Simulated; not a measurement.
Input of a run:

The input input:

```
crystal:
  lattice:
    - [3.908337, 0.0, 0.0]
    - [0.0, 3.908337, 0.0]
    - [0.0, 0.0, 3.908337]
  atoms:
    - { symbol: Cl, position: [0.0, 0.0, 0.0] }
    - { symbol: O, position: [0.5, 0.5, 0.5] }
    - { symbol: Li, position: [0.5, 0.5, 0.0] }
    - { symbol: Li, position: [0.5, 0.0, 0.5] }
    - { symbol: Li, position: [0.0, 0.5, 0.5] }
hamiltonian:
  xc: hse06
  pseudopotentials: { kind: paw }
kpoints:
  mp_grid: { grid: [6, 6, 6] }
  band_path:
    path:
      - [[0.0, 0.0, 0.0], [0.0, 0.5, 0.0], [0.5, 0.5, 0.0], [0.0, 0.0, 0.0], [0.5, 0.5, 0.5], [0.0, 0.5, 0.0]]
      - [[0.5, 0.5, 0.0], [0.5, 0.5, 0.5]]
    npoints: 4
scf:
  occupations: { method: fermi_dirac, width: 0.05 }
  n_extra_bands: 12
output:
  forces: true
  stress: true
  eigenvalues: true
  fatbands: false
```

Question: Estimate the band gap on the k mesh.

Answer: 6.28 eV, indirect (least direct gap 6.37 eV).

Question: Estimate the band gap along the path.

Answer: 6.28 eV, indirect (least direct gap 6.37 eV).

Question: Predict the pressure.

Answer: -2.5 GPa.

Levels at the corners of the path, in eV from the valence-band top:
```tsv
point	band 7	band 8	band 9	band 10	band 11	band 12	band 13	band 14	band 15	band 16
Γ	-3.01	-3.01	-0.51	-0.51	-0.51	6.28	8.53	8.53	13.63	13.63
X	-2.33	-2.33	-1.15	-1.15	-1.01	8.06	8.07	10.64	10.64	10.85
M	-4.00	-2.12	-0.96	0.00	0.00	6.37	8.35	9.54	9.54	12.10
Γ	-3.01	-3.01	-0.51	-0.51	-0.51	6.28	8.53	8.53	13.63	13.63
R	-3.57	-3.57	-0.77	-0.77	-0.77	10.42	10.42	10.42	10.45	10.45
X	-2.33	-2.33	-1.15	-1.15	-1.01	8.06	8.07	10.64	10.64	10.85
M	-4.00	-2.12	-0.96	0.00	0.00	6.37	8.35	9.54	9.54	12.10
R	-3.57	-3.57	-0.77	-0.77	-0.77	10.42	10.42	10.42	10.45	10.45
```

Caveat: the PAW data sets come from PBE, with cores solved anew for the run's functional, which leaves a small shift of forces and pressure; the thresholds are loose for stress.

Time and hardware: the HSE06 band structure behind this (5 atoms in its input) took 46 s on one NVIDIA H100 GPU, with 2 threads of AMD EPYC 7R13 (Zen 3). The host was shared, so the time is rough. The program was a development build.
